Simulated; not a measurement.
Crystal: SiO2.

```
CELL_PARAMETERS angstrom
-2.47729 2.47729 3.65567
2.47729 -2.47729 3.65567
2.47729 2.47729 -3.65567
ATOMIC_POSITIONS crystal
Si 0.75000 0.25000 0.50000
Si 0.00000 0.00000 0.00000
O 0.87500 0.02821 0.65321
O 0.77821 0.12500 0.15321
O 0.97179 0.62500 0.84679
O 0.37500 0.22179 0.34679
```

The cell comes from a database or a generator and needn't be the stable form of this composition.

Below is the output of the program for this cell. Logs are shortened: lines on timing, memory, paths and dates and some standing lists are left out, and cuts for length are marked.

```text
Warning: RAYON_NUM_THREADS=2 ignored (pool sized by the plan → 2); use --threads N
scf.n_extra_bands = 15 over 16 filled bands (N_el = 32.0): the run solves 31 bands
Engine: dft, aarch64-unknown-linux-gnu
Pseudopotentials: kind: nc
Pseudopotential: Si, nc, valence charge 4, recommended cutoff 489.804952 eV (normal), Si.nc.paw
Pseudopotential: O, nc, valence charge 6, recommended cutoff 1240 eV (normal), O.nc.paw
Functional definition: PBE
  parameter kappa = 0.804
  parameter beta = 0.06672455060314922
  exchange = pbe_x(kappa = kappa, mu = beta*pi^2/3)
  correlation = pbe_c(beta = beta)
Crystal: 6 atoms, lattice volume = 89.739 Å³
Basis set: ecut = 1240 eV, 8905 PW (Γ), exchange–correlation on 120×120×120 points (8 copies of the dense FFT grid, shifted against one another)
Bands: 31, of which v1, the nominal top of the filled ones, is band 16 counted from 1 (15 counted from 0)
Symmetry: 8 space group operations
Space group: I-42d (ITA 122), of the structure as read, at distance tolerance 4.5e-5 Å
k-points: 59 of 512 (time reversal used)
Non-local potential: Si, projectors of the file, l = 0: 2, l = 1: 2, l = 2: 2
Non-local potential: O, projectors of the file, l = 0: 2, l = 1: 2, l = 2: 1
Initial density: superposition of atomic densities (chi_scale 0.1, normalization cell, long waves kept (reshape's long-wave potential 0.00 eV rms))
Initial wavefunctions: pseudopotential atomic-orbital guess
Functional: x = pbe(κ = 0.804, μ = 0.2195149727645171), c = pbe(β = 0.06672455060314922)
SCF iter   1: F=—  HF=-2097.729572 eV  |F-HF|=—  |Δ(HF+E_count)|=         —  Δρ=1.28e-1  dr2=1.27e1  ethr=3.10e-3  ⟨swp⟩=6.6  Hψ=10945  notcnv=0  defer=143
preconditioner: auto → none  [insulator: Δε(μ)=7.601 eV  Ē_g=20.999 eV  σ=0.050 eV  W_gap=1.00  n_scr=14 (ndim 8)  ℏωp=22.2 eV  f_vac=0.147  D(μ)=0.00/eV (n_scr^D=0)  ε∞_Penn≈2.1]
SCF iter   2: F=—  HF=-2094.351994 eV  |F-HF|=—  |Δ(HF+E_count)|=    3.38e0  Δρ=6.46e-2  dr2=1.55e0  ethr=3.10e-3  ⟨swp⟩=3.8  Hψ=4908  notcnv=0  defer=493
SCF iter   3: F=—  HF=-2093.966440 eV  |F-HF|=—  |Δ(HF+E_count)|=   3.86e-1  Δρ=1.97e-2  dr2=1.47e-1  ethr=3.10e-3  ⟨swp⟩=2.7  Hψ=3149  notcnv=0  defer=492
SCF iter   4: F=—  HF=-2093.968570 eV  |F-HF|=—  |Δ(HF+E_count)|=   2.13e-3  Δρ=1.76e-3  dr2=1.07e-3  ethr=4.61e-4  ⟨swp⟩=2.6  Hψ=3146  notcnv=0  defer=489
SCF iter   5: F=—  HF=-2093.968872 eV  |F-HF|=—  |Δ(HF+E_count)|=   3.03e-4  Δρ=2.57e-4  dr2=2.63e-5  ethr=3.33e-6  ⟨swp⟩=2.5  Hψ=2294  notcnv=0  defer=489
SCF iter   6: F=—  HF=-2093.969018 eV  |F-HF|=—  |Δ(HF+E_count)|=   1.46e-4  Δρ=4.91e-5  dr2=8.49e-7  ethr=8.23e-8  ⟨swp⟩=2.3  Hψ=2542  notcnv=0  defer=489
SCF iter   7: F=-2093.969019 eV  HF=-2093.969019 eV  |F-HF|=3.55e-9  |Δ(HF+E_count)|=   5.37e-7  Δρ=3.45e-6  dr2=6.47e-9  ethr=3.13e-10  ⟨swp⟩=17.9  Hψ=17366  notcnv=0
SCF 1 converged in 7 iterations: F = -2093.969019 eV  dr2 = 6.47e-9
NSCF: frozen V_eff on 156 k-points
SCF converged after 7 iterations
Free energy (F): -2093.969019 eV
Harris-Foulkes:  -2093.969019 eV  (|F-HF|=3.55e-9)
Internal energy: -2093.969019 eV  (E = F + TS)
E sigma→0 (E₀):  -2093.969019 eV
Fermi energy:    3.830250 eV
--- Per-component energies (eV) ---
  E_band       = -188.914803
  E_kinetic    = 1397.133914
  E_local      = -2413.575667  (includes V_loc(G=0)·N_el)
  E_nonlocal   = -299.600073
  E_hartree    = 874.988995
  E_xc         = -606.909103
  E_vxc        = -622.854699  (∫ρ·V_xc dr)
  E_ewald      = -1046.007085
  E_smearing   = -0.000000  (= −TS)
  E_closure    = -0.000000  (closes the sum)
  Σ components = -2093.969019   (vs F -2093.969019, Δ=0.00e0)
--- Forces (eV/Å), atoms counted from 1 ---
  atom   1  Si     0.00000000     0.00000000     0.00000000
  atom   2  Si     0.00000000    -0.00000000     0.00000000
  atom   3  O     -0.26953675     0.00000000    -0.00000000
  atom   4  O     -0.00000000    -0.26953675    -0.00000000
  atom   5  O     -0.00000000     0.26953675     0.00000000
  atom   6  O      0.26953675     0.00000000     0.00000000
  max |Σ_I F_I| component: 1.67e-16 eV/Å
--- Stress (GPa, compression-positive) ---
        4.591855       0.000000       0.000000
        0.000000       4.591855       0.000000
        0.000000       0.000000       4.487424
  P = ⅓ Tr σ = 4.5570 GPa (45.570 kbar)
--- Band table (eV; the first three rows and the last of 59) ---
  k-point 0: bands = ["-18.4015", "-16.3193", "-16.3193", "-16.2598", "-8.4314", "-4.7323", "-4.7323", "-4.4665", "-1.7501", "-1.3255", "-0.8210", "-0.8210", "-0.7680", "0.0885", "0.7761", "0.7761", "6.7096", "9.6258", "11.4365", "11.4365", "11.5024", "12.7782", "12.7782", "13.8502", "14.5119", "14.6655", "15.8685", "15.8685", "16.1160", "16.5005", "17.7462"]
  k-point 1: bands = ["-18.3378", "-16.4242", "-16.3232", "-16.2677", "-8.2693", "-4.8715", "-4.6541", "-4.3819", "-1.7919", "-1.2723", "-1.0088", "-0.8306", "-0.8247", "0.1165", "0.7284", "0.7302", "7.0418", "9.8246", "10.8902", "11.3063", "12.0802", "12.5129", "12.7402", "13.6255", "14.4277", "14.5067", "15.9323", "16.1363", "16.6649", "16.7146", "17.9834"]
  k-point 2: bands = ["-18.1521", "-16.7045", "-16.3316", "-16.2889", "-7.8215", "-5.2255", "-4.4475", "-4.2214", "-1.9028", "-1.3784", "-1.1669", "-1.0036", "-0.7977", "0.1340", "0.6063", "0.6205", "7.9034", "10.2812", "10.5674", "11.0669", "12.2681", "12.4089", "12.7968", "12.8451", "13.9767", "14.6297", "15.9077", "16.2218", "17.1547", "17.7124", "18.3360"]
  k-point 58: bands = ["-17.4809", "-17.4809", "-16.3531", "-16.3531", "-6.2793", "-6.2793", "-4.1521", "-4.1521", "-1.7118", "-1.7118", "-1.3058", "-1.3058", "-0.6905", "-0.6905", "0.4553", "0.4553", "9.7055", "9.7055", "11.0671", "11.0671", "12.4932", "12.4932", "13.5338", "13.5338", "14.5173", "14.5173", "15.0062", "15.0062", "17.4668", "17.4668", "18.7981"]
```

Question: Write the input and the command behind it.

Answer: Band structure with PBE, no spin polarisation. The files as run (others can give the same):

input.yaml
```yaml
crystal:
  lattice:
    - [-2.4772904627, 2.4772904627, 3.6556712422]
    - [2.4772904627, -2.4772904627, 3.6556712422]
    - [2.4772904627, 2.4772904627, -3.6556712422]
  atoms:
    - { symbol: Si, position: [0.75, 0.25, 0.5] }
    - { symbol: Si, position: [0.0, 0.0, 0.0] }
    - { symbol: O, position: [0.875, 0.02821387, 0.65321387] }
    - { symbol: O, position: [0.77821387, 0.125, 0.15321387] }
    - { symbol: O, position: [0.97178613, 0.625, 0.84678613] }
    - { symbol: O, position: [0.375, 0.22178613, 0.34678613] }
hamiltonian:
  xc: pbe
  pseudopotentials: { kind: nc }
kpoints:
  mp_grid: { grid: [8, 8, 8] }
  band_path:
    path:
      - [[0.0, 0.0, 0.0], [0.0, 0.0, 0.5], [-0.2296093669, 0.2296093669, 0.5], [-0.3648046834, 0.3648046834, 0.3648046834], [0.0, 0.0, 0.0], [0.5, 0.5, -0.5], [0.3648046834, 0.6351953166, -0.3648046834], [0.0, 0.5, 0.0], [0.25, 0.25, 0.25], [0.5, 0.5, -0.2296093669], [0.5, 0.5, -0.5]]
      - [[0.0, 0.0, 0.5], [0.25, 0.25, 0.25]]
    npoints: 14
scf:
  occupations: { method: fermi_dirac, width: 0.05 }
  n_extra_bands: 15
output:
  forces: true
  stress: true
  eigenvalues: true
  fatbands: false
  write_density: true
  write_potential: true
  elf: true
  volumetric_format: npy
```

Potentials or basis: NC.
Run with:
```bash
$ dft run input.yaml --threads 2 --pin off --max-ram 5632MiB --backend cpu --events-out ev --progress --plain --runs-dir out
```

Cost: the PBE band structure behind this (6 atoms in its input) needed 71 s on 2 threads of Arm Neoverse V2, with a peak memory of 1.5 GiB. The host was shared with other jobs. The program was a development build.
